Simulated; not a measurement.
Zone-centre phonons of Cu$_{3}$Sn at 8 GPa: input and output

Method: DFT PBEsol, scalar-relativistic, plane waves, PAW.

Launched with:
```bash
dft run input.yaml --threads 1 --pin off --max-ram 3072MiB --backend cpu --events-out ev --progress --plain --runs-dir out
```

Input (bare energies are in eV):
```yaml
crystal:
  lattice:
    - [0.0, 2.9734992239, 2.9734992239]
    - [2.9734992239, 0.0, 2.9734992239]
    - [2.9734992239, 2.9734992239, 0.0]
  atoms:
    - { symbol: Cu, position: [0.5, 0.5, 0.5] }
    - { symbol: Cu, position: [0.75, 0.75, 0.75] }
    - { symbol: Cu, position: [0.25, 0.25, 0.25] }
    - { symbol: Sn, position: [0.0, 0.0, 0.0] }
basis:
  ecutwfc: 420
kpoints:
  mp_grid: { grid: [12, 12, 12] }
hamiltonian:
  xc: pbesol
scf:
  occupations: { method: fermi_dirac, width: 0.15 }
output:
  eigenvalues: true
phonons:
  method: dfpt
  eigenvectors: true
```

The end of the output:
```
--- Phonons (Γ-DFPT): 3 representative perturbations + reference, on 163 of 1728 k-points (Σ response iterations 11) ---
  k mesh reduced under 8 symmetry operations, with k and −k counted as one. Each operation leaves every solved displacement unchanged or reverses it
  ASR residual: 3.615e-4 → 0.000e0 eV/Å²; symmetrization residual: 3.604e-6 eV/Å²
  ASR residual per site (eV/Å²): 3.27e-4 3.62e-4 3.62e-4 9.29e-5
  Γ frequencies (cm⁻¹): 0.00 0.00 0.00 147.26 147.26 147.26 153.74 153.74 153.74 211.76 211.76 211.76
  non-analytic LO–TO correction: not included (Born effective charges unavailable; polar crystals: no LO–TO splitting at Γ)
```

Time: 2.4 min on 1 thread of Intel(R) Xeon(R) Platinum 8488C (Sapphire Rapids) (shared host), peak memory 1.5 GiB.

In a metal, frequencies and elastic constants depend on the k mesh and the smearing, soft modes and shear constants most. Other phases may be more stable at this pressure.